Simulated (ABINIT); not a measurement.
# AlP (P6_3mc) in ABINIT: reference runs

Reference runs on AlP: the cell as given.

All numbers are computed with ABINIT 10.8.3 (patched build); they aren't measurements. Logs are shortened: lines on timing, memory, paths and dates and some standing lists are left out, and cuts for length are marked. The log counts tension as positive stress, the text compression.

### Step 1. The structure

Symmetry: P6_3mc, No. 186, hexagonal system. The conventional cell has a = 3.863 Å, b = 3.863 Å, c = 6.341 Å, α = 90.00°, β = 90.00°, γ = 120.00°. P (site symmetry 3m) has 4 Al at 2.37 to 2.38 Å as nearest neighbours. Around Al (site symmetry 3m) lie 4 P at 2.37 to 2.38 Å.

Measurements of this composition are mostly on another form, of space group No. 216.

### Step 2. Single point, PBE

Contents of run.abi:

```
# Pseudopotentials
pp_dirpath "./"
pseudos "P.GGA_PBE-JTH.xml, Al.GGA_PBE-JTH.xml"

# Structure
acell 3*1.0
rprim
     7.3009243582     0.0000000000     0.0000000000
    -3.6504621792     6.3227859654     0.0000000000
     0.0000000000     0.0000000000    11.9835907884
ntypat 2
znucl 15 13
natom 4
typat 1 1 2 2
xred
     0.6666666667     0.3333333333     0.8749310000
     0.3333333333     0.6666666667     0.3749310000
     0.6666666667     0.3333333333     0.5000690000
     0.3333333333     0.6666666667     0.0000690000

# Plane-wave basis
ecut 20.0
pawecutdg 40.0
pawxcdev 0

# k points
kptopt 1
ngkpt 8 8 4
nshiftk 1
shiftk 0.0 0.0 0.0

# Exchange and correlation
ixc 11

# Bands and occupations
nband 12
occopt 3
tsmear 0.00183747

# SCF cycle
nstep 100
tolvrs 1.0e-9

# Output
iomode 3
prtwf 0
prtden 0
prteig 0
prtebands 0
enunit 1
```

Potentials or basis: JTH PAW PBE v2.0.

Run with:

```console
$ abinit run.abi > log 2>&1
```

run.abo:

```text
.Version 10.8.3 of ABINIT
 Symmetries : space group P6_3 m c (#186); Bravais hP (primitive hexag.)
================================================================================
 Values of the parameters that define the memory need of the present run
     intxc =       0    ionmov =       0      iscf =      17    lmnmax =       8
     lnmax =       4     mgfft =      50  mpssoang =       2    mqgrid =    3412
     natom =       4  nloc_mem =       2    nspden =       1   nspinor =       1
    nsppol =       1      nsym =      12    n1xccc =       1    ntypat =       2
    occopt =       3   xclevel =       2
       mpw =        2394          nfft =       45000          nkpt =          30
 PAW method is used; the additional fine FFT grid is defined by:
   mgfftf=        72    nfftf =    145800
================================================================================
================================================================================

--------------------------------------------------------------------------------
------------- Echo of variables that govern the present computation ------------
--------------------------------------------------------------------------------
 -outvars: echo values of preprocessed input variables --------
            acell      1.0000000000E+00  1.0000000000E+00  1.0000000000E+00 Bohr
              amu      3.09737620E+01  2.69815390E+01
             ecut      2.00000000E+01 Hartree
           enunit           1
              ixc          11
         kptrlatt        8    0    0      0    8    0      0    0    4
          kptrlen      4.79343632E+01
            natom           4
            nband          12
            ngfft          30      30      50
          ngfftdg          45      45      72
             nkpt          30
            nstep         100
             nsym          12
           ntypat           2
           occopt           3
        pawecutdg      4.00000000E+01 Hartree
         pawxcdev           0
           prtden           0
        prtebands           0
           prteig           0
            prtwf           0
            rprim      7.3009243582E+00  0.0000000000E+00  0.0000000000E+00
                      -3.6504621792E+00  6.3227859654E+00  0.0000000000E+00
                       0.0000000000E+00  0.0000000000E+00  1.1983590788E+01
          spgroup         186
           tolvrs      1.00000000E-09
           tsmear      1.83747000E-03 Hartree
            typat      1  1  2  2
           useylm           1
           xangst      1.9317413931E+00  1.1152914133E+00  5.5483251929E+00
                      -3.5278126178E-11  2.2305828267E+00  2.3776036201E+00
                       1.9317413931E+00  1.1152914133E+00  3.1711591324E+00
                      -3.5278126178E-11  2.2305828267E+00  4.3755957705E-04
            xcart      3.6504621791E+00  2.1075953218E+00  1.0484815072E+01
                      -6.6665996711E-11  4.2151906436E+00  4.4930196779E+00
                       3.6504621791E+00  2.1075953218E+00  5.9926222620E+00
                      -6.6665996711E-11  4.2151906436E+00  8.2686776440E-04
             xred      6.6666666667E-01  3.3333333333E-01  8.7493100000E-01
                       3.3333333333E-01  6.6666666667E-01  3.7493100000E-01
                       6.6666666667E-01  3.3333333333E-01  5.0006900000E-01
                       3.3333333333E-01  6.6666666667E-01  6.9000000000E-05
            znucl       15.00000   13.00000

================================================================================

 chkinp: Checking input parameters for consistency.

================================================================================
== DATASET  1 ==================================================================

--- !DatasetInfo
iteration_state: {dtset: 1, }
dimensions: {natom: 4, nkpt: 30, mband: 12, nsppol: 1, nspinor: 1, nspden: 1, mpw: 2394, }
cutoff_energies: {ecut:  20.0, pawecutdg:  40.0, }
electrons: {nelect:   1.60000000E+01, charge:   0.00000000E+00, occopt:   3.00000000E+00, tsmear:   1.83747000E-03, }
meta: {optdriver: 0, ionmov: 0, optcell: 0, iscf: 17, paral_kgb: 0, }
...

 Exchange-correlation functional for the present dataset will be:
  GGA: Perdew-Burke-Ernzerhof functional - ixc=11
  J.P.Perdew, K.Burke, M.Ernzerhof, PRL 77, 3865 (1996)

 Real(R)+Recip(G) space primitive vectors, cartesian coordinates (Bohr,Bohr^-1):
 R(1)=  7.3009244  0.0000000  0.0000000  G(1)=  0.1369690  0.0790791  0.0000000
 R(2)= -3.6504622  6.3227860  0.0000000  G(2)=  0.0000000  0.1581581  0.0000000
 R(3)=  0.0000000  0.0000000 11.9835908  G(3)=  0.0000000  0.0000000  0.0834474
 Unit cell volume ucvol=  5.5318870E+02 bohr^3
 Angles (23,13,12)=  9.00000000E+01  9.00000000E+01  1.20000000E+02 degrees

[... 75 lines left out ...]
pressure_GPa:   1.6026E+00
xred      :
- [  6.6667E-01,   3.3333E-01,   8.7493E-01,  P]
- [  3.3333E-01,   6.6667E-01,   3.7493E-01,  P]
- [  6.6667E-01,   3.3333E-01,   5.0007E-01, Al]
- [  3.3333E-01,   6.6667E-01,   6.9000E-05, Al]
cartesian_forces: # hartree/bohr
- [ -1.38303304E-29,   5.05713181E-29,  -3.19776766E-05, ]
- [ -5.07112114E-29,  -1.33082416E-29,  -3.19776766E-05, ]
- [ -1.38303304E-29,  -1.19774174E-28,   3.19776766E-05, ]
- [  7.83718721E-29,   8.25110979E-29,   3.19776766E-05, ]
force_length_stats: {min:   3.19776766E-05, max:   3.19776766E-05, mean:   3.19776766E-05, }
...

 Integrated electronic density in atomic spheres:
 ------------------------------------------------
 Atom  Sphere_radius  Integrated_density
    1        1.60765          1.60195663
    2        1.60765          1.60195663
    3        1.90363          0.76581499
    4        1.90363          0.76581499

================================================================================

 ----iterations are completed or convergence reached----

 Mean square residual over all n,k,spin=   31.198E-09; max=  70.537E-07
 reduced coordinates (array xred) for    4 atoms
       0.666666666667      0.333333333333      0.874931000000
       0.333333333333      0.666666666667      0.374931000000
       0.666666666667      0.333333333333      0.500069000000
       0.333333333333      0.666666666667      0.000069000000
 rms dE/dt=  2.2126E-04; max dE/dt=  3.8776E-04; dE/dt below (all hartree)
    1       0.000000000000     -0.000000000000      0.000387761479
    2       0.000000000000     -0.000000000000      0.000387761479
    3       0.000000000000      0.000000000000     -0.000378653302
    4      -0.000000000000     -0.000000000000     -0.000378653302

 cartesian coordinates (angstrom) at end:
    1      1.93174139311487     1.11529141334571     5.54832519291595
    2     -0.00000000003528     2.23058282669142     2.37760362006280
    3      1.93174139311487     1.11529141334571     3.17115913243020
    4     -0.00000000003528     2.23058282669142     0.00043755957705

 cartesian forces (hartree/bohr) at end:
    1     -0.00000000000000     0.00000000000000    -0.00003197767659
    2     -0.00000000000000    -0.00000000000000    -0.00003197767659
    3     -0.00000000000000    -0.00000000000000     0.00003197767659
    4      0.00000000000000     0.00000000000000     0.00003197767659
 frms,max,avg= 1.8462320E-05 3.1977677E-05   0.000E+00  0.000E+00 -3.800E-07 h/b

 cartesian forces (eV/Angstrom) at end:
    1     -0.00000000000000     0.00000000000000    -0.00164435824462
    2     -0.00000000000000    -0.00000000000000    -0.00164435824462
    3     -0.00000000000000    -0.00000000000000     0.00164435824462
    4      0.00000000000000     0.00000000000000     0.00164435824462
 frms,max,avg= 9.4937068E-04 1.6443582E-03   0.000E+00  0.000E+00 -1.954E-05 e/A
 length scales=  1.000000000000  1.000000000000  1.000000000000 bohr
              =  0.529177210544  0.529177210544  0.529177210544 angstroms
 Fermi (or HOMO) energy (eV) =   6.35417   Average Vxc (eV)=  -9.06717
 Eigenvalues (   eV  ) for nkpt=  30  k points:
 kpt#   1, nband= 12, wtk=  0.00391, kpt=  0.0000  0.0000  0.0000 (reduced coord)
  -6.19390   -4.52831   -0.22608    4.45894    4.45894    5.27425    5.38744    5.38744
   7.79455    8.64661    9.62681    9.62683
 prteigrs : prtvol=0 or 1, do not print more k-points.

--- !EnergyTerms
iteration_state     : {dtset: 1, }
comment             : Components of total free energy in Hartree
kinetic             :  6.73868315210364E+00
hartree             :  1.87473569043382E+00
xc                  : -6.66586680664375E+00
Ewald energy        : -1.73758656518414E+01
psp_core            : -1.85566459468319E-01
local_psp           : -7.05307471794434E+00
PAW spherical_terms :  5.03236311764002E+00
internal            : -1.76345916757203E+01
'-kT*entropy'       : -6.69824527488189E-12
total_energy        : -1.76345916757270E+01
total_energy_eV     : -4.79861685378369E+02
...

--- !EnergyTermsDC
iteration_state     : {dtset: 1, }
comment             : '"Double-counting" decomposition of free energy'
band_energy         :  5.04145067400673E-01
Ewald energy        : -1.73758656518414E+01
psp_core            : -1.85566459468319E-01
xc_dc               : -1.50382102139292E+00
PAW spherical_terms :  9.26524677295427E-01
internal            : -1.76345833880065E+01
'-kT*entropy'       : -6.69824527488189E-12
total_energy_dc     : -1.76345833880132E+01
total_energy_dc_eV  : -4.79861459858188E+02
...

--- !EnergyTermsWithPAWCore
iteration_state     : {dtset: 1, }
comment             : 'Components of total free energy, including PAW core contributions'
Total energy        : -1.16993412303768E+03
Total energy DC     : -1.16993411474996E+03
Total energy (eV)   : -3.18355293043312E+04
Total energy DC (eV): -3.18355290788111E+04
...

 Cartesian components of stress tensor (hartree/bohr^3)
  sigma(1 1)= -5.44190177E-05  sigma(3 2)=  0.00000000E+00
  sigma(2 2)= -5.44190177E-05  sigma(3 1)=  0.00000000E+00
  sigma(3 3)= -5.45707198E-05  sigma(2 1)= -6.16608205E-15

-Cartesian components of stress tensor (GPa)         [Pressure=  1.6026E+00 GPa]
- sigma(1 1)= -1.60106278E+00  sigma(3 2)=  0.00000000E+00
- sigma(2 2)= -1.60106278E+00  sigma(3 1)=  0.00000000E+00
- sigma(3 3)= -1.60552601E+00  sigma(2 1)= -1.81412397E-10

== END DATASET(S) ==============================================================
================================================================================

 -outvars: echo values of variables after computation  --------
            acell      1.0000000000E+00  1.0000000000E+00  1.0000000000E+00 Bohr
           etotal     -1.7634583388E+01
            fcart     -1.3830330368E-29  5.0571318086E-29 -3.1977676593E-05
                      -5.0711211351E-29 -1.3308241603E-29 -3.1977676593E-05
                      -1.3830330368E-29 -1.1977417442E-28  3.1977676593E-05
                       7.8371872087E-29  8.2511097932E-29  3.1977676593E-05
            rprim      7.3009243582E+00  0.0000000000E+00  0.0000000000E+00
                      -3.6504621792E+00  6.3227859654E+00  0.0000000000E+00
                       0.0000000000E+00  0.0000000000E+00  1.1983590788E+01
           strten     -5.4419017708E-05 -5.4419017697E-05 -5.4570719815E-05
                       0.0000000000E+00  0.0000000000E+00 -6.1660820472E-15
           xangst      1.9317413931E+00  1.1152914133E+00  5.5483251929E+00
                      -3.5278126178E-11  2.2305828267E+00  2.3776036201E+00
                       1.9317413931E+00  1.1152914133E+00  3.1711591324E+00
                      -3.5278126178E-11  2.2305828267E+00  4.3755957705E-04
             xred      6.6666666667E-01  3.3333333333E-01  8.7493100000E-01
                       3.3333333333E-01  6.6666666667E-01  3.7493100000E-01
                       6.6666666667E-01  3.3333333333E-01  5.0006900000E-01
                       3.3333333333E-01  6.6666666667E-01  6.9000000000E-05
 Calculation completed.
```

It took 32 s on 1 thread of Intel Xeon Platinum 8259CL at 2.50GHz (Skylake/Cascade Lake), shared host; peak memory 0.13 GiB.

What came out:

| Item | Value |
| --- | --- |
| Free energy | -479.8615 eV |
| Pressure | 1.6 GPa |
| Band gap on the k mesh | 1.94 eV, indirect (least direct gap 2.41 eV) |
| Valence electrons inside the program's atomic spheres | P 1.60; Al 0.77 |
